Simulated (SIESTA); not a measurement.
The system is GeSe.

```
Se Ge
1.0
    10.79000    0.00000    0.00000
     0.00000    3.82000    0.00000
     0.00000    0.00000    4.38000
Se Ge
4 4
Direct
  0.14800 0.25000 0.50300
  0.64800 0.25000 0.99700
  0.35200 0.75000 0.00300
  0.85200 0.75000 0.49700
  0.87900 0.25000 0.10600
  0.37900 0.25000 0.39400
  0.62100 0.75000 0.60600
  0.12100 0.75000 0.89400
```

Base run:

```yaml
Program: SIESTA 5.4.2
Functional: PBE
Potentials_or_basis: PseudoDojo 0.4 standard (PBE files)
Basis: DZP (energy shift 0.003 Ry; two zetas on semicore shells)
Grid_cutoff: 800 Ry
Energy_shift: 0.003 Ry
k_mesh: 3 × 7 × 6
Occupations: fermi-dirac, width 0.05 eV
Spin: no spin polarisation
```

Its results: band gap on the k mesh 0.68 eV, indirect (least direct gap 0.74 eV); pressure 5.3 GPa; largest force 0.727 eV/Å.

Problem. The run is repeated on the same cell with these changes: functional from PBE to BLYP. What comes out?

Solution. Band gap on the k mesh 0.81 eV, indirect (least direct gap 0.86 eV); pressure 9.8 GPa; largest force 0.723 eV/Å.

BLYP binds less tightly than PBE, so the same cell stands under more pressure.

Caveats: the basis of atomic orbitals isn't converged, which shifts pressures, moduli and gaps; the potentials were made for another functional, which shifts forces and pressure (some runs).

Wall times with 8 atoms in the input: BLYP band structure, 5.3 min; PBE band structure, 5.6 min. They ran on one thread of Intel Xeon Platinum 8259CL (Skylake/Cascade Lake). The times give a sense of scale, and aren't a controlled comparison. The hosts were shared with other jobs.
